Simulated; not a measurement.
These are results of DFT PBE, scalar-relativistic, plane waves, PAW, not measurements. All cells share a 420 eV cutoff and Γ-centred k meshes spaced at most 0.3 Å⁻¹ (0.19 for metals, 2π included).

Temperature and zero-point effects are left out. Larger cells and other orderings weren't all tried, so the list isn't exhaustive. For metals, differences of a few meV/atom aren't resolved. Spin–orbit coupling is left out. No run is spin-polarised.

5 distinct structures were compared, and only named types are asked about.

(1) Which is lower for TeI, the rock salt or the tungsten carbide structure, and by how much?

## Answers

(1) The rock salt structure, by 56 meV/atom. It takes 36.6 Å³/atom against 32.8.

Run times: 8 of the runs behind this (PBE cell relaxation) took 67 s to 5.1 min of wall time each (median 2.5 min), on 1 to 4 threads of various Arm Neoverse and Intel Xeon processors (where recorded). Some shared hosts; development build.
